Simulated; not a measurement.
MnNi3:

```
Ni Mn
1.0
     3.59300    0.00000    0.00000
     0.00000    3.59300    0.00000
     0.00000    0.00000    3.59300
Ni Mn
3 1
Direct
  0.50000 0.50000 0.00000
  0.50000 0.00000 0.50000
  0.00000 0.50000 0.50000
  0.00000 0.00000 0.00000
```

| Quantity | Value |
| --- | --- |
| Program | unnamed code |
| Task | single point |
| Functional | PBE |
| Potentials or basis | all-electron LAPW, scalar-relativistic |
| Cutoff | 296 eV (chosen from the basis error) |
| Basis error allowed | 0.001 eV/atom |
| k mesh | 7 × 7 × 7 |
| Occupations | fermi-dirac, width 0.05 eV |
| Spin | collinear spin, ferromagnetic start |
| Starting moments | [1.0, 1.0, 1.0, 4.0] μB |

On this cell: pressure -4.0 GPa; largest force zero by symmetry; net moment 4.89 μB per cell; site moments Ni +0.55; Mn +3.30 μB; band gap on the k mesh none (metal or under the smearing width).

The same run follows on a disturbed copy (atoms moved at random, drawn with an rms of 0.05 Å):

```xyz
4
Lattice="3.5930 0.0000 0.0000 0.0000 3.5930 0.0000 0.0000 0.0000 3.5930" Properties=species:S:1:pos:R:3 pbc="T T T"
Ni    1.8055    1.7985    0.0116
Ni    1.7945    0.0408    1.7695
Ni   -0.0387    1.7986    1.7828
Mn   -0.0044    0.0045    0.0123
```

**Question.** What changes?

**Answer.** The energy (extrapolated to zero smearing) moves by +5.7 meV/atom; pressure -3.7 GPa; largest force 0.474 eV/Å; net moment 4.89 μB per cell; site moments Ni +0.56; Mn +3.28 μB; band gap on the k mesh none (metal or under the smearing width).

Forces in eV/Å, atoms in the order of the input:
```
Ni  -0.247  0.164 -0.253
Ni  -0.146 -0.322  0.316
Ni   0.346  0.162  0.192
Mn   0.047 -0.004 -0.255
```

Stress tensor (GPa, compression positive):
```
-3.72  0.12  0.10
 0.12 -3.73 -0.12
 0.10 -0.12 -3.72
```

Timing: of two timed runs behind this (PBE single point; inputs of 4 atoms), the shorter took 9.1 s of wall time and the longer 1.9 min, on 4 threads of Intel Xeon Platinum 8488C (Sapphire Rapids). Launch command: `dft run input.yaml --threads 4 --pin off --max-ram 12288MiB --backend cpu --events-out ev --progress --plain --runs-dir out`. The hosts were shared, so the times are rough. The program was a development build.
